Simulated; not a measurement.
Relax this structure to zero stress and force, keeping its symmetry:

```xyz
3
Lattice="3.8886 0.0000 0.0000 -1.9443 3.3677 0.0000 0.0000 0.0000 6.5688" Properties=species:S:1:pos:R:3 pbc="T T T"
Hf    0.0000    0.0000    0.0000
Te    0.0000    2.2451    1.7918
Te    1.9443    1.1226    4.7770
```

All numbers below come from DFT PBE+D3(BJ), scalar-relativistic, plane waves, PAW.

Cutoff 420 eV; k points 12×12×6 on the computed 3-atom cell (Γ-centred); Gaussian smearing, width 0.10 eV; no spin polarisation.

What does it relax to?

The volume doesn't move by more than 0.01 Å³/atom to 28.67 Å³/atom, and the energy changes by under 0.1 meV/atom. Final structure:
Space group P-3m1 (No. 164). a = 3.889 Å, b = 3.889 Å, c = 6.569 Å, α = 90.00°, β = 90.00°, γ = 120.00°
```json
{"atom": "Hf", "site": "1a", "symmetry": "-3m.", "x": "0.0000", "y": "0.0000", "z": "0.0000"}
{"atom": "Te", "site": "2d", "symmetry": "3m.", "x": "0.3333", "y": "0.6667", "z": "0.2728"}
```

Spin–orbit coupling is left out, which can shift energies with elements as heavy as these.

Run time: a run of the PBE+D3(BJ) cell relaxation behind this (3 atoms in its input) took 27 s on one thread of Arm Neoverse V2, with a peak memory of 0.52 GiB. The host was shared, so the time is rough. The program was a development build.
